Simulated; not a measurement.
# ZrO2 (P2_1/c) under strain

ZrO2 (P2_1/c) from a database structure, relaxed with r2SCAN. It is monoclinic, P2_1/c (No. 14); conventional cell a = 5.154 Å, b = 5.226 Å, c = 5.331 Å, β = 99.4°, 11.80 Å³ an atom. Zr is surrounded by 7 O at 2.05–2.27 Å; O is surrounded by 3 Zr at 2.05–2.16 Å; O is surrounded by 4 Zr at 2.15–2.27 Å.

The axes x, y and z are those of this cell:
```
Zr O
1.0
     5.15391    0.00000    0.00128
     0.00000    5.22593    0.00000
    -0.87255    0.00000    5.25890
Zr O
4 8
Direct
  0.72387 0.95788 0.79028
  0.72387 0.54212 0.29028
  0.27613 0.45788 0.70972
  0.27613 0.04212 0.20972
  0.06891 0.16702 0.84457
  0.06891 0.33298 0.34457
  0.55036 0.25729 0.02213
  0.44964 0.75729 0.47787
  0.55036 0.24271 0.52213
  0.44964 0.74271 0.97787
  0.93109 0.66702 0.65543
  0.93109 0.83298 0.15543
```

Unstrained: With PBE the valence top lies at Γ and the conduction bottom at Y₂, 3.663 eV higher; the smallest vertical gap, at k = (-1/2, 0, 1/6), is 3.731 eV. r2SCAN gives an indirect gap of 4.155 eV, from Γ to Y₂; the least direct gap is 4.219 eV at k = (-1/2, 0, 1/6). HSE06 gives an indirect gap of 5.208 eV, from Γ to Y₂; the least direct gap is 5.280 eV at k = (-1/2, 0, 1/6). Meshes: PBE 6×6×6, r2SCAN 6×6×6, HSE06 4×4×4. Strains are changes of length per length. After each strain the atoms were relaxed again with r2SCAN within the symmetry that the strain leaves, so tilts or polar shifts that break it weren't tested; points keep the names that they have in the unstrained zone. The values are computed, spin-unpolarised, and not measurements.

Changes of the least gap in eV (an overlap counts as a negative gap):
```csv
strain,volume change (%),space group,PBE,r2SCAN,HSE06,"energy rise, r2SCAN (meV/atom)"
isotropic -3.0 % on every length,-8.7,P2_1/c,+0.396,+0.410,+0.449,59.8
isotropic -2.0 % on every length,-5.9,P2_1/c,+0.211,+0.222,+0.239,26.5
isotropic -1.0 % on every length,-3.0,P2_1/c,+0.054,+0.060,+0.061,6.7
isotropic +1.0 % on every length,+3.0,P2_1/c,+0.003,0.000,0.000,6.6
isotropic +2.0 % on every length,+6.1,P2_1/c,+0.033,+0.024,+0.030,25.6
isotropic +3.0 % on every length,+9.3,P2_1/c,+0.161,+0.156,+0.165,54.5
```

Isotropic -3.0 % on every length. HSE06: the gap goes from 5.208 to 5.657 eV (+0.449 eV); the edges go from Γ → Y₂ to (0.161, 0, -0.177) → (0.417, 0, 0.271). Stress change with r2SCAN, compression positive: xx +18.69, yy +25.02, zz +14.46, xz +3.47 GPa.

Isotropic -2.0 % on every length. HSE06: the gap goes from 5.208 to 5.447 eV (+0.239 eV); the edges go from Γ → Y₂ to (-1/8, 0, 0.104) → (0.458, 0, 0.109). Stress change with r2SCAN, compression positive: xx +11.89, yy +16.15, zz +9.27, xz +1.94 GPa.

Isotropic -1.0 % on every length. HSE06: the gap goes from 5.208 to 5.269 eV (+0.061 eV). Stress change with r2SCAN, compression positive: xx +5.83, yy +7.83, zz +4.69, xz +0.74 GPa. For HSE06, dE_g/d ln V = -2.1 eV over this step.

Isotropic +1.0 % on every length. HSE06: the gap goes from 5.208 to 5.208 eV (0.000 eV). Stress change with r2SCAN, compression positive: xx -5.65, yy -6.73, zz -5.03, xz -0.41 GPa. For HSE06, dE_g/d ln V = 0.0 eV over this step.

Isotropic +2.0 % on every length. HSE06: the gap goes from 5.208 to 5.238 eV (+0.030 eV); the edges go from Γ → Y₂ to Γ → (0.458, 0, 1/8). Stress change with r2SCAN, compression positive: xx -10.55, yy -12.02, zz -9.44, xz -0.81 GPa.

Isotropic +3.0 % on every length. HSE06: the gap goes from 5.208 to 5.373 eV (+0.165 eV); the edges go from Γ → Y₂ to Γ → (0.458, 0, 1/8). Stress change with r2SCAN, compression positive: xx -14.01, yy -15.32, zz -12.17, xz -1.64 GPa.

Where an edge lies off the special points, it is a point of the mesh or the k point where a search put PBE's edge or least direct gap, reused for the other functionals, whose own edges may lie a little apart.

Coordinates of k points refer to the reciprocal vectors of the primitive cell of the runs.

The meshes of the hybrids are coarse, so their gaps aren't converged to the digits shown.

Wall time of the runs with 12 atoms in the input: PBE single point (7 runs), 3.4 to 14 s each; r2SCAN single point (7 runs), 4.1 to 7.9 s each; HSE06 single point (7 runs), 80 to 96 s each. They ran on one NVIDIA H100 GPU, with 2 threads of AMD EPYC 7R13 (Zen 3). Each time covers all that its run computed. The hosts were shared, so the times are rough. The program was a development build.
